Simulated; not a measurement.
# ZnS with phosphorus replacing S — gradients around a point defect

Defect: phosphorus replacing S, cell charge -1, 24 atoms; a supercell of ZnS (space group P6_3mc) built from an entry of the Crystallography Open Database (COD), with all atoms left at the host's positions.

```cif
data_Zn12PS11
_symmetry_space_group_name_H-M 'P31m'
_symmetry_Int_Tables_number 157
_cell_length_a 6.6211
_cell_length_b 6.6211
_cell_length_c 12.5200
_cell_angle_alpha 90.000
_cell_angle_beta 90.000
_cell_angle_gamma 120.000
loop_
_atom_site_label
_atom_site_type_symbol
_atom_site_symmetry_multiplicity
_atom_site_Wyckoff_symbol
_atom_site_fract_x
_atom_site_fract_y
_atom_site_fract_z
Zn1 Zn 1 a 0.0000 0.0000 0.0000
Zn2 Zn 2 b 0.3333 0.6667 0.0000
Zn4 Zn 1 a 0.0000 0.0000 0.5000
Zn5 Zn 2 b 0.3333 0.6667 0.5000
Zn7 Zn 3 c 0.3333 0.3333 0.2500
Zn10 Zn 3 c 0.3333 0.0000 0.7500
P P 1 a 0.0000 0.0000 0.1875
S14 S 2 b 0.3333 0.6667 0.1875
S16 S 1 a 0.0000 0.0000 0.6875
S17 S 2 b 0.3333 0.6667 0.6875
S19 S 3 c 0.3333 0.3333 0.4375
S22 S 3 c 0.3333 0.0000 0.9375
```

One atom of each set is listed.

Computed with an electronic-structure code: DFT, PBE, plane waves and PAW, scalar-relativistic, 420 eV cutoff, Γ-centred 3×3×2 k-points, Fermi–Dirac smearing 0.01 eV, cell charge -1.

V_zz is the principal component of the electric field gradient with the largest magnitude, η = (V_xx − V_yy)/V_zz and C_Q = eQV_zz/h.

Moments used: Q(67Zn) = 122.0 mb; Q(33S) = -69.40 mb. A dash for C_Q marks nuclei without such a moment.

The last gradient column comes from a run on the pure host: its own cell of 8 atoms at the same lattice, PBE, 10×10×3 k-points, atoms as given. Small differences can come from the two k-meshes.

Q: What gradients do the nuclei at and around the defect feel?

A: The run is not spin-polarised.

| site | atoms alike | distance (Å) | V_zz (10²¹ V/m²) | η | C_Q (MHz) | V_zz (η) in the pure host |
| --- | --- | --- | --- | --- | --- | --- |
| P | 1 | 0.00 | 1.10 | 0.00 | – | S 0.098 (0.00) |
| Zn7 | 3 | 2.34 | -4.35 | 0.35 | -12.8 | 0.007 (0.00) |
| Zn1 | 1 | 2.35 | -4.39 | 0.00 | -12.9 | 0.18 (0.00) |
| S14 | 2 | 3.82 | 2.95 | 0.00 | -4.96 | 0.098 (0.00) |
| S22 | 3 | 3.83 | -1.23 | 0.76 | 2.06 | 0.18 (0.00) |
| S19 | 3 | 3.83 | -1.54 | 0.01 | 2.58 | 0.18 (0.00) |
| Zn4 | 1 | 3.91 | 0.68 | 0.00 | 2.00 | 0.18 (0.00) |
| Zn2 | 2 | 4.49 | -0.62 | 0.00 | -1.82 | 0.18 (0.00) |
| Zn5 | 2 | 5.47 | 0.78 | 0.00 | 2.30 | 0.18 (0.00) |
| Zn10 | 3 | 5.91 | -0.80 | 0.04 | -2.37 | 0.007 (0.00) |
| S17 | 2 | 7.33 | -0.65 | 0.00 | 1.09 | 0.098 (0.00) |

The nearest sites are listed, then the nearest (where missing) and the farthest of each element: 11 of 12 sites, with |V_zz| up to 0.46 on the others.

Against the pure host, among the host's own atoms, the gradient tensor moves most on Zn1 at 2.35 Å, by 4.57 along its most changed direction (V_zz from 0.18 to -4.39); on S17, the farthest listed (7.33 Å), it moves by 0.75. On S22 the largest value lies along another axis than in the host, so the two V_zz can't be compared directly. On Zn1, S19, Zn2 and S17 the defect's part outweighs the host's, and V_zz turns sign along the same axis.

The impurity has 4 Zn at 2.34–2.35 Å.

The defect repeats with the cell of 24 atoms, so it feels its images. S14, Zn2, Zn5 and S17 lie about as near to a second image as to the first, so V_zz and η there (zeros too) aren't those beside a lone defect. A uniform background compensates the cell's charge. The neighbours have not yet relaxed around the defect (largest force 0.96 eV/Å), and relaxing can change the values around it severalfold.

Hardware: 1 thread of Arm Neoverse V1 (aarch64; 8 cores open to the job, memory cap 3.0 GiB, no GPU), a shared host with a load of 0.3 a core. Wall time 76 s, CPU time 77 s, peak memory 0.85 GiB.
